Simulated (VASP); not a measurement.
# BaO (P1) in VASP: convergence with PREC

Aim: find how far PREC must go before the results for BaO settle, at r2SCAN. This setting moves, with any that are tied to it; all else stays.

Program: VASP 6.6.1. These are calculated values, not measurements. Logs are shortened: lines on timing, memory, paths and dates and some standing lists are left out, and cuts for length are marked.

## Step 1: The cell of the first run

The typed cell holds 2 atoms: a = 3.889 Å, b = 3.889 Å, c = 3.889 Å, α = 60.00°, β = 60.00°, γ = 60.00°.

The cell isn't the ideal one: atoms moved at random, drawn with an rms of 0.02 Å.

## Step 2: With PREC Low

INCAR reads:

```
SYSTEM = BaO
  PREC = Low
  ENCUT = 520
  EDIFF = 1E-6
  ISMEAR = 0
  SIGMA = 0.02
  LREAL = .False.
  LASPH = .True.
  NELM = 100
  ALGO = Normal
  ISIF = 2
  LWAVE = .False.
  LCHARG = .False.
  METAGGA = R2SCAN
  LMIXTAU = .True.
  NBANDS = 15
```

KPOINTS reads:

```
regular mesh
0
Gamma
  6 6 6
  0 0 0
```

POSCAR reads:

```
BaO
1.0
    0.0000000000      2.7500000000      2.7500000000
    2.7500000000      0.0000000000      2.7500000000
    2.7500000000      2.7500000000      0.0000000000
Ba O
1 1
Direct
   -0.0047280000      0.0021960000      0.0044640000
    0.4970910000      0.5056410000      0.4986510000
```

Potentials or basis: VASP PAW PBE potentials, release 64 (Ba_sv, O).

Command:

```sh
$ cat potpaw_PBE.64/Ba_sv/POTCAR potpaw_PBE.64/O/POTCAR > POTCAR
$ mpirun -np 1 vasp_std > vasp.out
```

It took 86 s on 1 thread of Intel Xeon 6975P-C (Granite Rapids), shared host; peak memory 0.17 GiB.

Results:

```yaml
Free_energy: -37.8074 eV
Pressure: 3.8 GPa
Largest_force: 0.023 eV/Å
Band_gap_on_the_k_mesh: 2.23 eV, direct
```

## Step 3: With PREC Medium

Changes to INCAR since step 2:

```diff
@@ -1,3 +1,3 @@
 SYSTEM = BaO
-  PREC = Low
+  PREC = Medium
   ENCUT = 520
```

KPOINTS is that of step 2.

POSCAR is that of step 2.

Potentials or basis: VASP PAW PBE potentials, release 64 (Ba_sv, O).

Command:

```sh
$ cat potpaw_PBE.64/Ba_sv/POTCAR potpaw_PBE.64/O/POTCAR > POTCAR
$ mpirun -np 1 vasp_std > vasp.out
```

Run time: 87 s. Hardware: 1 thread of Intel Xeon 6975P-C (Granite Rapids), shared host; peak memory 0.18 GiB.

Results:

```yaml
Free_energy: -37.8053 eV
Pressure: 3.8 GPa
Largest_force: 0.022 eV/Å
Band_gap_on_the_k_mesh: 2.23 eV, direct
```

## Step 4: With PREC Single

Changes to INCAR since step 3:

```diff
@@ -1,3 +1,3 @@
 SYSTEM = BaO
-  PREC = Medium
+  PREC = Single
   ENCUT = 520
```

KPOINTS is that of step 3.

POSCAR is that of step 3.

Command:

```sh
$ cat potpaw_PBE.64/Ba_sv/POTCAR potpaw_PBE.64/O/POTCAR > POTCAR
$ mpirun -np 1 vasp_std > vasp.out
```

Run time: 4 min. Hardware: 1 thread of Intel Xeon 6975P-C (Granite Rapids), shared host; peak memory 0.18 GiB.

Results:

| Property | Result |
| --- | --- |
| Free energy | -37.8055 eV |
| Pressure | 3.8 GPa |
| Largest force | 0.022 eV/Å |
| Band gap on the k mesh | 2.23 eV, direct |

## Step 5: With PREC Normal

Changes to INCAR since step 4:

```diff
@@ -1,3 +1,3 @@
 SYSTEM = BaO
-  PREC = Single
+  PREC = Normal
   ENCUT = 520
```

KPOINTS is that of step 4.

POSCAR is that of step 4.

Command:

```sh
$ cat potpaw_PBE.64/Ba_sv/POTCAR potpaw_PBE.64/O/POTCAR > POTCAR
$ mpirun -np 1 vasp_std > vasp.out
```

It took 76 s on 1 thread of Intel Xeon 6975P-C (Granite Rapids), shared host; peak memory 0.2 GiB.

Results:

| Property | Result |
| --- | --- |
| Free energy | -37.8050 eV |
| Pressure | 3.8 GPa |
| Largest force | 0.021 eV/Å |
| Band gap on the k mesh | 2.23 eV, direct |

## Step 6: With PREC High

Changes to INCAR since step 5:

```diff
@@ -1,3 +1,3 @@
 SYSTEM = BaO
-  PREC = Normal
+  PREC = High
   ENCUT = 520
```

KPOINTS is that of step 5.

POSCAR is that of step 5.

Potentials or basis: VASP PAW PBE potentials, release 64 (Ba_sv, O).

Command:

```sh
$ cat potpaw_PBE.64/Ba_sv/POTCAR potpaw_PBE.64/O/POTCAR > POTCAR
$ mpirun -np 1 vasp_std > vasp.out
```

Run time: 3.2 min. Hardware: 1 thread of Intel Xeon 6975P-C (Granite Rapids), shared host; peak memory 0.19 GiB.

What came out:

```
Free energy            : -37.8050 eV
Pressure               : 3.8 GPa
Largest force          : 0.021 eV/Å
Band gap on the k mesh : 2.23 eV, direct
```

## Step 7: With PREC Accurate

Changes to INCAR since step 6:

```diff
@@ -1,3 +1,3 @@
 SYSTEM = BaO
-  PREC = High
+  PREC = Accurate
   ENCUT = 520
```

KPOINTS is that of step 6.

POSCAR is that of step 6.

Potentials or basis: VASP PAW PBE potentials, release 64 (Ba_sv, O).

Command:

```sh
$ cat potpaw_PBE.64/Ba_sv/POTCAR potpaw_PBE.64/O/POTCAR > POTCAR
$ mpirun -np 1 vasp_std > vasp.out
```

OUTCAR:

```text
SYSTEM = BaO
   PREC = Accurate
   ENCUT = 520
   EDIFF = 1E-6
   ISMEAR = 0
   LREAL = .False.
   LASPH = .True.
   NELM = 100
   ISIF = 2
   METAGGA = R2SCAN

 ion  position               nearest neighbor table
   1  0.995  0.002  0.004-   2 2.74   2 2.74   2 2.74   2 2.76   2 2.76   2 2.76
   2  0.497  0.506  0.499-   1 2.74   1 2.74   1 2.74   1 2.76   1 2.76   1 2.76

  LATTYP: Found a face centered cubic cell.
 ALAT       =     5.5000000000

  Lattice vectors:

 A1 = (   0.0000000000,   2.7500000000,   2.7500000000)
 A2 = (   2.7500000000,   0.0000000000,   2.7500000000)
 A3 = (   2.7500000000,   2.7500000000,   0.0000000000)

Analysis of symmetry for initial positions (statically):
=====================================================================
 Subroutine PRICEL returns:
 Original cell was already a primitive cell.

 Routine SETGRP: Setting up the symmetry group for a
 face centered cubic supercell.

 Subroutine GETGRP returns: Found  1 space group operations
 (whereof  1 operations were pure point group operations)
 out of a pool of 48 trial point group operations.

The static configuration has the point symmetry C_1 .

Analysis of symmetry for dynamics (positions and initial velocities):
=====================================================================
 Subroutine PRICEL returns:
 Original cell was already a primitive cell.

 Routine SETGRP: Setting up the symmetry group for a
 face centered cubic supercell.

 Subroutine GETGRP returns: Found  1 space group operations
 (whereof  1 operations were pure point group operations)
 out of a pool of 48 trial point group operations.

The dynamic configuration has the point symmetry C_1 .

 Subroutine INISYM returns: Found  1 space group operations
 (whereof  1 operations are pure point group operations),
 and found     1 'primitive' translations

----------------------------------------------------------------------------------------

                                     Primitive cell

  volume of cell :      41.5938

  direct lattice vectors                    reciprocal lattice vectors
     0.000000000  2.750000000  2.750000000    -0.181818182  0.181818182  0.181818182
     2.750000000  0.000000000  2.750000000     0.181818182 -0.181818182  0.181818182
     2.750000000  2.750000000  0.000000000     0.181818182  0.181818182 -0.181818182

  length of vectors
     3.889087297  3.889087297  3.889087297     0.314918329  0.314918329  0.314918329

  position of ions in fractional coordinates (direct lattice)
     0.995272000  0.002196000  0.004464000
     0.497091000  0.505641000  0.498651000

  ion indices of the primitive-cell ions
   primitive index   ion index
                 1           1
                 2           2

----------------------------------------------------------------------------------------

 KPOINTS: regular mesh

Automatic generation of k-mesh.
 Grid dimensions read from file:
 generate k-points for:    6    6    6

 Generating k-lattice:

  Cartesian coordinates                     Fractional coordinates (reciprocal lattice)
    -0.030303030  0.030303030  0.030303030     0.166666667  0.000000000  0.000000000
     0.030303030 -0.030303030  0.030303030     0.000000000  0.166666667  0.000000000
     0.030303030  0.030303030 -0.030303030     0.000000000  0.000000000  0.166666667

  Length of vectors
     0.052486388  0.052486388  0.052486388

  Shift w.r.t. Gamma in fractional coordinates (k-lattice)
     0.000000000  0.000000000  0.000000000

 Subroutine IBZKPT returns following result:
 ===========================================

 Found    112 irreducible k-points:

 Following reciprocal coordinates:
            Coordinates               Weight
  0.000000  0.000000  0.000000      1.000000
  0.166667  0.000000  0.000000      2.000000
  0.000000  0.166667  0.000000      2.000000
  0.000000  0.000000  0.166667      2.000000
  0.166667  0.166667  0.166667      2.000000
  0.333333  0.000000  0.000000      2.000000
[... 16 lines left out ...]
  0.166667 -0.166667 -0.166667      2.000000
  0.333333  0.333333  0.166667      2.000000
 [... further k-points ...]
   k-points           NKPTS =    112   k-points in BZ     NKDIM =    112   number of bands    NBANDS=     15
   number of dos      NEDOS =    301   number of ions     NIONS =      2
   total plane-waves  NPLWV =  27000
   dimension x,y,z NGX =    30 NGY =   30 NGZ =   30
   dimension x,y,z NGXF=    60 NGYF=   60 NGZF=   60
   ions per type =               1   1
   NGX,Y,Z   is equivalent  to a cutoff of  12.82, 12.82, 12.82 a.u.
   NGXF,Y,Z  is equivalent  to a cutoff of  25.65, 25.65, 25.65 a.u.
 SYSTEM =  BaO
   PREC   = accura    normal or accurate (medium, high low for compatibility)
   ISTART =      0    job   : 0-new  1-cont  2-samecut
   ICHARG =      2    charge: 1-file 2-atom 10-const
   ISPIN  =      1    spin polarized calculation?
   LNONCOLLINEAR =      F non collinear calculations
   LSORBIT =      F    spin-orbit coupling
   LASPH  =      T    aspherical Exc in radial PAW
   ENCUT  =  520.0 eV  38.22 Ry    6.18 a.u.   7.23  7.23  7.23*2*pi/ulx,y,z
   NELM   =    100;   NELMIN=  2; NELMDL= -5     # of ELM steps
   EDIFF  = 0.1E-05   stopping-criterion for ELM
   LREAL  =      F    real-space projection
   EDIFFG = 0.1E-04   stopping-criterion for IOM
   NSW    =      0    number of steps for IOM
   IBRION =     -1    ionic relax: 0-MD 1-quasi-New 2-CG
   NFREE  =      0    steps in history (QN), initial steepest desc. (CG)
   ISIF   =      2    stress and relaxation
   ISYM   =      2    0-nonsym 1-usesym 2-fastsym
   POTIM  = 0.5000    time-step for ionic-motion
   TEBEG  =    0.0;   TEEND  =   0.0 temperature during run
   PSTRESS=    0.0 pullay stress
   NELECT =      16.0000    total number of electrons
   NUPDOWN=      -1.0000    fix difference up-down
   EMIN   =  10.00;   EMAX   =-10.00  energy-range for DOS
   EFERMI =   0.00;   METHOD = LEGACY
   ISMEAR =     0;   SIGMA  =   0.02  broadening in eV -4-tet -1-fermi 0-gaus
   EFERMI_NEDOS =   21; number of points for ismear=-14 and -15
   IALGO  =     38    algorithm
   IMIX   =      4    mixing-type and parameters
     AMIX     =   0.40;   BMIX     =  1.00
     AMIX_MAG =   1.60;   BMIX_MAG =  1.00
  volume/ion in A,a.u.               =      20.80       140.34
  Fermi-wavevector in a.u.,A,eV,Ry     =   1.190617  2.249940 19.287200  1.417569
  Thomas-Fermi vector in A             =   2.326698
   LORBIT       =      0    0 simple, 1 ext, 2 COOP (PROOUT), +10 PAW based schemes
   METAGGA = R2SCAN    functional components
   LHFCALC =     F    Hartree Fock is set to
   AEXX    =    0.0000 exact exchange contribution
   IVDW    =     0    specifies the selected vdW correction
   LEPSILON=     F    determine dielectric tensor
   LRPA    =     F    only Hartree local field effects (RPA)
 non-spin polarized calculation
 Gauss-broadening in eV      SIGMA  =   0.02
  energy-cutoff  :      520.00
  volume of cell :       41.59
 maximum number of plane-waves:      1139
 NGX is ok and might be reduce to    30
   NGX = 15   NGY = 15   NGZ = 15

 number of electron      15.9999998 magnetization

 Free energy of the ion-electron system (eV)
  ---------------------------------------------------
  ext. energy  EPLUGINS =         0.00000000
  ---------------------------------------------------
  free energy    TOTEN  =       -37.80499831 eV

  energy without entropy =      -37.80499831  energy(sigma->0) =      -37.80499831

 E-fermi :   1.9615     XC(G=0): -10.2723

 val. band max:        1.8060567731   @ k =   0.5000   0.5000   0.0000
 cond. band min:       4.0389229320   @ k =   0.5000   0.5000   0.0000
 fundamental gap:      2.2328661589
 Fermi energy:         1.9614774782

 k-point     1 :       0.0000    0.0000    0.0000
  band No.  band energies     occupation
      1     -24.8790      2.00000
      2     -14.2457      2.00000
      3      -8.9145      2.00000
      4      -8.9144      2.00000
      5      -8.9142      2.00000
      6       1.3722      2.00000
      7       1.3724      2.00000
      8       1.3727      2.00000
      9       6.0290      0.00000
     10       6.9121      0.00000
     11       6.9128      0.00000
     12       6.9137      0.00000
     13       9.4094      0.00000
     14       9.4101      0.00000
     15      12.2003      0.00000
[... 397 lines left out ...]
 k-point    24 :       0.3333    0.3333    0.1667
  band No.  band energies     occupation
      1     -24.6648      2.00000
      2     -14.6623      2.00000
      3      -9.2344      2.00000
      4      -9.1874      2.00000
      5      -9.1656      2.00000
      6       0.2777      2.00000
      7       0.9537      2.00000
      8       1.0633      2.00000
      9       5.7046      0.00000
     10       8.1736      0.00000
     11       9.2716      0.00000
     12       9.3240      0.00000
     13      10.9517      0.00000
     14      11.7654      0.00000
     15      16.7583      0.00000

 [... further k-points ...]
[... 5 lines left out ...]
  --------------------------------------------------------------------------------------
  -------------------------------------------------------------------------------------
  Total        0.9740740      0.9757562      0.9776871     -0.0000924      0.0003888      0.0002011
  in kB       37.5210053     37.5858028     37.6601790     -0.0035583      0.0149778      0.0077452
  external PRESSURE =      37.5889957 kB  Pullay stress =       0.0000000 kB

 VOLUME and BASIS-vectors are now :
 -----------------------------------------------------------------------------
  energy-cutoff  :      520.00
  volume of cell :       41.59
      direct lattice vectors                 reciprocal lattice vectors
     0.000000000  2.750000000  2.750000000    -0.181818182  0.181818182  0.181818182
     2.750000000  0.000000000  2.750000000     0.181818182 -0.181818182  0.181818182
     2.750000000  2.750000000  0.000000000     0.181818182  0.181818182 -0.181818182

 POSITION                                       TOTAL-FORCE (eV/Angst)
 -----------------------------------------------------------------------------------
      0.01831      2.74927      2.74304        -0.007378     -0.011793      0.015739
      2.76180      2.73829      2.75751         0.007378      0.011793     -0.015739
 -----------------------------------------------------------------------------------
    total drift:                               -0.000351     -0.000071      0.000369

  FREE ENERGIE OF THE ION-ELECTRON SYSTEM (eV)
  ---------------------------------------------------
  free  energy   TOTEN  =       -37.8049983136 eV

  energy  without entropy=      -37.8049983136  energy(sigma->0) =      -37.80499831
```

Run time: 3 min. Hardware: 1 thread of Intel Xeon 6975P-C (Granite Rapids), shared host; peak memory 0.22 GiB.

Results:

```
Free energy            : -37.8050 eV
Pressure               : 3.8 GPa
Largest force          : 0.021 eV/Å
Band gap on the k mesh : 2.23 eV, direct
```

## Step 8: Result

```
    PREC  energy less the tightest run, at zero smearing (meV/atom)  SCF cycles  CPU time (s)  peak memory (GiB)
     Low                                                      -1.18          19            85               0.17
  Medium                                                      -0.14          19            86               0.18
  Single                                                      -0.27          19           240               0.18
  Normal                                                       0.02          19            75                0.2
    High                                                       0.01          19           190               0.19
Accurate                                                       0.00          19           180               0.22
```

Against the tightest run, the energy stays within 1 meV/atom from Medium on. The tightest run that finished is the yardstick and may itself not be fully converged.

Caveats: the PAW data sets were made with another functional, which shifts forces and pressure a little; spin-orbit coupling is left out, which moves the levels of the heavy elements.
